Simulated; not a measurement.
Notes on Cs2LiYCl6

```
Y Cl Li Cs
1.0
     0.00000    5.21607    5.21607
     5.21607    0.00000    5.21607
     5.21607    5.21607    0.00000
Y Cl Li Cs
1 6 1 2
Direct
  0.00000 0.00000 0.00000
  0.74954 0.25046 0.25046
  0.25046 0.74954 0.25046
  0.25046 0.74954 0.74954
  0.74954 0.25046 0.74954
  0.25046 0.25046 0.74954
  0.74954 0.74954 0.25046
  0.50000 0.50000 0.50000
  0.25000 0.25000 0.25000
  0.75000 0.75000 0.75000
```

Level: PBE, no spin polarisation; 420 eV; 4×4×4 Γ-centred mesh; fermi-dirac occupations (width 0.1 eV); the program, fixed geometry.

(1) Is it stable against the elements?

(2) Is there a gap, and of what kind?

(3) Is the cell too large or too small?

(4) Which atom feels the largest force, and which way?

(5) What is the character of the valence top and the conduction bottom?

Origin: a database entry at a rescaled volume.

Answers

(1) -2.18 eV an atom against the elements' usual phases (free molecules for gases, crystals otherwise, with no correction for O₂ or N₂), so it is bound against them; other compounds may still compete. Relaxing would lower it.

(2) The gap is 4.98 eV, direct at the points sampled. A semilocal functional usually gives too small a gap.

(3) The pressure is 1.5 GPa (compression positive), so with the atoms held at these fractions the cell would first expand.

(4) The largest is on Cl7 (and as large on other atoms): 0.16 eV/Å, components (0.00, 0.00, -0.16). It makes 0° with the line to a nearest neighbour, Li8 at 2.60 Å, pointing towards it.

(5) Within 0.7 eV of the edges, the states project mainly on Cl p (98 %) below the gap and on Y d (79 %) above it.

Time and hardware: the run behind this (10 atoms in its input) needed 70 s (wall time) on one thread (processor not recorded). The program was a development build.
